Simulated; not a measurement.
Runs of the program on CoSn. Symmetry: P6/mmm, No. 191, hexagonal system. The conventional cell has a = 5.246 Å, b = 5.246 Å, c = 4.188 Å, α = 90.00°, β = 90.00°, γ = 120.00°. Sn (site symmetry 6/mmm) has 6 Co at 2.62 Å as nearest neighbours. Around Sn (site symmetry -6m2) lie 6 Co at 2.58 Å. Co (site symmetry mmm) has 6 Sn at 2.58 to 2.62 Å and 4 Co at 2.62 Å as nearest neighbours. The cell is a database's computed one.

```tsv
spin	fixed moment (μB)	pressure (GPa)	moment (μB)
collinear, ferromagnetic start	12.0	32.1	12.00
collinear, ferromagnetic start	9.0	18.5	9.00
collinear, ferromagnetic start	6.0	7.4	6.00
collinear, ferromagnetic start	1.5	(a)	1.50
collinear, ferromagnetic start	4.5	3.4	4.50
collinear, ferromagnetic start	7.5	12.4	7.50
collinear, ferromagnetic start	3.0	0.6	3.00
collinear, program default start	0.0	(b)	0.00
```

Alike in all rows: task single point; level PBEsol; potentials or basis built-in PAW; cell as given; k mesh 5 × 5 × 6; cutoff (eV) 420; smearing fermi-dirac 0.05 eV.

Question: Fill in the values left out.

Answer: (a) -1.2; (b) -1.9.

Caveats: the total moment is fixed, so each spin has its own Fermi level; the PAW data sets come from PBE, with cores solved anew for the run's functional, which leaves a small shift of forces and pressure; the thresholds are loose for stress; the pressure on the cell as given is tens of GPa (some runs).

Run times: 8 timed runs behind this (PBEsol single point; inputs of 6 atoms) took 5.6 to 19 s of wall time each (median 13 s), on 2 threads of Arm Neoverse V2. Launch command: `dft run input.yaml --threads 2 --pin off --max-ram 5632MiB --backend cpu --events-out ev --progress --plain --runs-dir out`. The hosts were shared, and the program was a development build.
